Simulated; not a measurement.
Runs of the program on PIr2. The structure is cubic, space group Fm-3m (No. 225). Conventional cell: a = 5.535 Å, b = 5.535 Å, c = 5.535 Å, α = 90.00°, β = 90.00°, γ = 90.00°. Ir (site symmetry -43m) is surrounded by 4 P at 2.40 Å. Around P (site symmetry m-3m) lie 8 Ir at 2.40 Å.

| level | cutoff (eV) | gap on the mesh (eV) | pressure (GPa) | relaxed volume (Å³/atom) |
| --- | --- | --- | --- | --- |
| RPBE | 420 | none | 0.0 | 14.71 |
| r2SCAN | 500 | none | 0.0 | 14.23 |
| BLYP | 420 | none | 0.0 | 15.28 |
| revPBE | 420 | none | 0.0 | (a) |
| LDA | 420 | none | 0.0 | 13.91 |
| PBEsol | 420 | none | 0.0 | (b) |

Alike in all rows: task relaxation of cell and atoms; potentials or basis built-in PAW; no spin polarisation; cell relaxed; k mesh 8 × 8 × 8; smearing fermi-dirac 0.05 eV.

Estimate the missing entries.

(a) 14.66; (b) 14.12.

Caveats: the plane-wave basis is chosen anew once the cell has moved, so the energies of steps on either side of that aren't comparable; the PAW data sets come from PBE, with cores solved anew for the run's functional, which leaves a small shift of forces and pressure.

A k mesh can miss the band edges, and the runs leave out spin-orbit coupling on Ir.

A gap of «none» marks a metal or a gap under the smearing width.

Runs at the PBE level aren't shown here.

Wall times with 3 atoms in the input: PBEsol cell relaxation, 2.1 s; LDA cell relaxation, 2.4 s; revPBE cell relaxation, 2.5 s; RPBE cell relaxation, 2.6 s; BLYP cell relaxation, 2.6 s; r2SCAN cell relaxation, 4.3 s. They ran on 2 threads of Intel Xeon 6975P-C (Granite Rapids). The times give a sense of scale, and aren't a controlled comparison. The hosts were shared, so the times are rough. The program was a development build.
